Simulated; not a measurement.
Vibrations of NiH (Fm-3m) by finite displacements

```xyz
2
Lattice="0.0000 1.8357 1.8357 1.8357 0.0000 1.8357 1.8357 1.8357 0.0000" Properties=species:S:1:pos:R:3 pbc="T T T"
Ni    0.0000    0.0000    0.0000
H     1.8357    1.8357    1.8357
```

Computed, not measured; unless marked otherwise by PBEsol, all-electron LAPW, scalar-relativistic. k mesh 18×18×18, Fermi-Dirac smearing of 0.100 eV, basis error target 0.5 meV/atom. The cell was relaxed by PAW under this functional. The structure is one entry of a database and needn't be the stable phase.

Atoms are displaced by 0.01 Å in the smallest supercells that hold the wave vectors of a 2×2×2 mesh. Negative values stand for unstable modes.

Task: What are the phonon energies at the solved wave vectors, in THz?

Result: 

```json
{"q": "0.000 0.000 0.000", "point": "Gamma", "modes (THz)": "18.14 (×3)"}
{"q": "0.500 0.000 0.000", "point": "L", "modes (THz)": "4.45 (×2), 8.68, 21.83 (×2), 28.77"}
{"q": "0.500 0.500 0.000", "point": "X", "modes (THz)": "5.65 (×2), 7.52, 19.77 (×2), 23.93"}
```

Task: Is the structure dynamically stable at these wave vectors?

Result: Yes, no mode is unstable there; wave vectors off this mesh aren't tested.

Task: How do the optical zone-centre modes decompose, and which are active?

Result: Point group m-3m: Γ_opt = T1u.

```
label    THz  activity    mostly
  T1u  18.14        IR  H (98 %)
```

In a metal the activity is that of symmetry alone; free carriers screen the infrared modes.

Task: How well do frozen-core PAW files reproduce these all-electron values?

Result: With a cutoff of 420 eV and displacements of 0.0025 Å, the r.m.s. difference over the modes is 1.8 cm⁻¹; the largest difference is 795.3 (PAW) against 798.1 cm⁻¹ (LAPW).

Task: The cell is scaled evenly to 12.186 and 12.557 Å³ (from 12.371), with free atoms relaxed and the shape held. What are the mode Grüneisen parameters γ = −d ln ω/d ln V?

Result: For the highest mode, 985.9 cm⁻¹ in the small cell and 934.1 in the large one give γ ≈ 1.80. From the change of the dynamical matrix on each mode:

| point | cm⁻¹ | γ |
| --- | --- | --- |
| Gamma | 605.1 | 3.33 |
| L | 148.5 | 2.17 |
| L | 289.6 | 2.10 |
| L | 728.2 | 2.46 |
| L | 959.7 | 1.80 |
| X | 188.5 | 1.85 |
| X | 250.9 | 1.95 |
| X | 659.4 | 2.77 |
| X | 798.1 | 2.09 |

Weighted by the modes' heat capacities at 300 K, the mean on this mesh is 2.22; it moves with the q mesh, and a coarse one overweights the zone boundary.

Known limits: no spin polarisation, a magnetic state may lie lower; responses of metals move with mesh and smearing; the frozen-core PAW files of the compared runs were fitted under PBE, their cores solved anew for this functional.

Of two of the runs behind this (PBEsol phonon), the shorter took 2.3 min of wall time and the longer 23 min, on one thread of Arm Neoverse V2. Launch command: `dft run input.yaml --threads 1 --pin off --max-ram 3072MiB --backend cpu --events-out ev --progress --plain --runs-dir out`. The hosts were shared with other jobs. The program was a development build.
